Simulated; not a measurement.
Quadrupolar parameters in LiSiNO

The cell is a computed structure from the Materials Project (it need not be an observed phase), taken as it stands.

```cif
data_LiSiNO
_symmetry_space_group_name_H-M 'Pca2_1'
_symmetry_Int_Tables_number 29
_cell_length_a 5.1810
_cell_length_b 6.3407
_cell_length_c 4.7424
_cell_angle_alpha 90.000
_cell_angle_beta 90.000
_cell_angle_gamma 90.000
loop_
_atom_site_label
_atom_site_type_symbol
_atom_site_symmetry_multiplicity
_atom_site_Wyckoff_symbol
_atom_site_fract_x
_atom_site_fract_y
_atom_site_fract_z
Li Li 4 a 0.5969 0.3869 0.9994
Si Si 4 a 0.4191 0.1208 0.5109
N N 4 a 0.3913 0.0856 0.1469
O O 4 a 0.0404 0.6552 0.5927
```

One atom of each set is listed.

Level of theory: DFT, r2SCAN, plane waves and PAW, scalar-relativistic, 500 eV cutoff, Γ-centred 5×4×5 k-points, Fermi–Dirac smearing 0.02 eV.

V_zz is the principal component of the electric field gradient with the largest magnitude, η = (V_xx − V_yy)/V_zz and C_Q = eQV_zz/h.

⁷Li: I = 3/2, Q = -40.10 mb; 14N: I = 1, Q = 20.44 mb; O-17: I = 5/2, Q = -25.58 mb. Quadrupole moments are those of Pyykkö's year-2017 table.

(1) Which values are expected at the nuclei?

Results:

(1) 

```tsv
site	atoms	first shell	V_xx, V_yy, V_zz (10²¹ V/m²)	η	C_Q (MHz)
Li	4	3 O at 1.90–1.97 Å, 1 N at 2.30 Å; also 1 O at 2.84 Å	-0.049, -0.11, 0.16	0.39	-0.155
Si	4	1 O at 1.60 Å, 3 N at 1.75–1.76 Å	1.05, 1.56, -2.62	0.19	–
N	4	3 Si at 1.75–1.76 Å, 1 Li at 2.30 Å	1.78, 1.82, -3.60	0.01	-1.78
O	4	1 Si at 1.60 Å, 3 Li at 1.90–1.97 Å; also 1 Li at 2.84 Å	-1.78, -2.58, 4.36	0.18	-2.70
```

At Si V_zz points along its shortest bond, to O (within 6°). At O V_zz points along its shortest bond, to Si (within 4°).

Si has no stable isotope with a ground-state quadrupole moment in the table, so no C_Q is given.

With these PAW files V_zz is typically within 2 to 3 % of all-electron values, but misses above 10 % occur on Li.

Timing: the run behind this (16 atoms in its input) took 25 s of wall time on one thread of Intel Xeon 6975P-C (Granite Rapids). The command was `dft run input.yaml --threads 1 --pin off --max-ram 2560MiB --backend cpu --events-out ev --progress --plain --runs-dir out`. The host was shared, so the time is rough. The program was a development build.
